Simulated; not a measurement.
The cell is VInO4 (Cmcm) from a database of computed structures; cell and atoms were relaxed with r2SCAN. It is orthorhombic, Cmcm (No. 63); conventional cell a = 5.745 Å, b = 8.523 Å, c = 6.644 Å, 13.55 Å³ an atom. V is surrounded by 4 O at 1.66–1.77 Å; In is surrounded by 6 O at 2.14–2.18 Å; O is surrounded by 1 V at 1.66 Å and 1 In at 2.14 Å; O is surrounded by 1 V at 1.77 Å and 2 In at 2.18 Å.

```cif
data_structure
_symmetry_space_group_name_H-M 'Cmcm'
_symmetry_Int_Tables_number 63
_cell_length_a 5.7450
_cell_length_b 8.5229
_cell_length_c 6.6440
_cell_angle_alpha 90.000
_cell_angle_beta 90.000
_cell_angle_gamma 90.000
_cell_volume 325.31
loop_
_atom_site_label
_atom_site_type_symbol
_atom_site_symmetry_multiplicity
_atom_site_Wyckoff_symbol
_atom_site_fract_x
_atom_site_fract_y
_atom_site_fract_z
_atom_site_occupancy
V1 V 4 c 0.50000 0.85991 0.25000 1
In1 In 4 a 0.00000 0.00000 0.50000 1
O1 O 8 f 0.50000 0.25198 0.54575 1
O2 O 8 g 0.75693 0.02482 0.75000 1
```

The questions ask for values computed with an electronic-structure code on this geometry. No magnetic order and no zero-point or thermal motion.

Given (6×6×4 mesh): The r2SCAN gap is direct at Y: 3.60 eV.

(1) What does PBE+SOC give for the gap (6×6×4 mesh)?

(2) Estimate the gap with PBE0 on 4×4×2.

(3) Order these levels by the gap that they give, smallest first.
A. HSE06
B. r2SCAN
C. PBE
D. PBE0

(4) How strongly does the crystal screen a field with clamped ions (r2SCAN)?

## Answers

(1) The PBE+SOC gap is direct at Y: 3.17 eV. Spin-orbit coupling itself accounts for 0.00 eV. The gap differs by -0.43 eV from r2SCAN's.

(2) PBE0 gives a direct gap of 5.48 eV at Y. The gap differs by +1.88 eV from r2SCAN's.

(3) C (3.17 eV), B (3.60 eV), A (4.71 eV), D (5.48 eV).

(4) The electronic dielectric tensor ε∞ is 4.04, 3.80 and 3.75 along x, y and z. Born charges, averaged over directions: V +3.74, In +3.82, O -2.15 to -1.63 e. The program notes that the ground state's band table doesn't vouch for all the bands that the response reads.

Only the levels marked +SOC include spin-orbit coupling.

The meshes of the hybrids are coarse, so their gaps aren't converged to the digits shown.

Run times: 8 timed runs behind this (inputs of 12 atoms) needed 6.4 to 69 s of wall time each (median 17 s), on one NVIDIA H100 GPU, with 2 threads of AMD EPYC 7R13 (Zen 3). Among them: r2SCAN single point, 6.4 s; PBE band structure, 9.2 s; PBE relaxation, 16 s; r2SCAN relaxation, 19 s; HSE06 single point, 63 s; PBE0 single point, 69 s. Each time covers all that its run computed. The hosts were shared, so the times are rough. The program was a development build.
